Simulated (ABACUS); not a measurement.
A run of ABACUS 3.10.1:

run_abacus.py

```python
"""ABACUS run from a structure file: ASE reads it, the script writes STRU, KPT and INPUT."""
import re
import subprocess
from ase.io import read
from ase.units import Bohr

atoms = read("POSCAR")
atoms = atoms[(-atoms.numbers).argsort(kind="stable")]  # ABACUS lists atoms element by element
pseudo = {'Hg': 'Hg_ONCV_PBE-1.2.upf', 'S': 'S_ONCV_PBE-1.2.upf'}
orbital = {}
magmoms = None
kmesh = [6, 6, 6]
params = {
    'suffix': 'HgS',
    'calculation': 'scf',
    'basis_type': 'pw',
    'pseudo_dir': './',
    'symmetry': 1,
    'dft_functional': 'pbesol',
    'ecutwfc': 66,
    'pseudo_rcut': 7,
    'nspin': 1,
    'nbands': 23,
    'ks_solver': 'dav',
    'smearing_method': 'fd',
    'smearing_sigma': 0.00367493,
    'scf_thr': 1e-08,
    'scf_nmax': 100,
    'mixing_type': 'broyden',
    'mixing_beta': 0.7,
    'cal_force': 1,
    'cal_stress': 1,
    'out_chg': 1,
    'kpar': 4,
}

symbols = atoms.get_chemical_symbols()
elements = list(dict.fromkeys(symbols))
lines = ["ATOMIC_SPECIES"] + [f"{e} {atoms.get_masses()[symbols.index(e)]:.4f} {pseudo[e]}" for e in elements]
if orbital:
    lines += ["", "NUMERICAL_ORBITAL"] + [orbital[e] for e in elements]
lines += ["", "LATTICE_CONSTANT", f"{1 / Bohr:.10f}", "", "LATTICE_VECTORS"]
lines += [" ".join(f"{x:.10f}" for x in v) for v in atoms.cell]
lines += ["", "ATOMIC_POSITIONS", "Direct"]
for e in elements:
    lines += ["", e, "0.0", str(symbols.count(e))]
    for i, p in enumerate(atoms.get_scaled_positions(wrap=False)):
        if symbols[i] == e:
            mag = "" if magmoms is None else " mag " + " ".join(str(x) for x in (magmoms[i] if isinstance(magmoms[i], list) else [magmoms[i]]))
            lines.append(" ".join(f"{x:.10f}" for x in p) + " 1 1 1" + mag)
open("STRU", "w").write("\n".join(lines) + "\n")
open("KPT", "w").write("K_POINTS\n0\nGamma\n%d %d %d 0 0 0\n" % tuple(kmesh))
open("INPUT", "w").write("INPUT_PARAMETERS\n" + "".join(f"{k:<20s}{v}\n" for k, v in params.items()))

done = subprocess.run(['mpirun', '-np', '4', 'abacus'])
if done.returncode:
    raise SystemExit(done.returncode)
log = open("OUT.HgS/running_scf.log").read()
print("final energy (eV):", re.findall(r"FINAL_ETOT_IS (\S+)", log))
```

POSCAR

```
HgS
1.0
    0.0000000000      2.7907650000      2.7907650000
    2.7907650000      0.0000000000      2.7907650000
    2.7907650000      2.7907650000      0.0000000000
Hg S
1 1
Direct
    0.0000000000      0.0000000000      0.0000000000
    0.5000000000      0.5000000000      0.5000000000
```

Potentials or basis: SG15 ONCV 1.2 PBE, plane waves.

Command:

```console
$ OMP_NUM_THREADS=1 python run_abacus.py > log
```

Hardware: 4 MPI ranks on Intel(R) Xeon(R) Platinum 8488C (Sapphire Rapids) (shared host).

Question: Estimate the wall time of this run.

Answer: It took 7.3 s on 4 MPI ranks on Intel(R) Xeon(R) Platinum 8488C (Sapphire Rapids) (shared host), peak memory 0.36 GiB a rank. Counts: scf iterations 9, k points 16, bands 23, ranks 4.
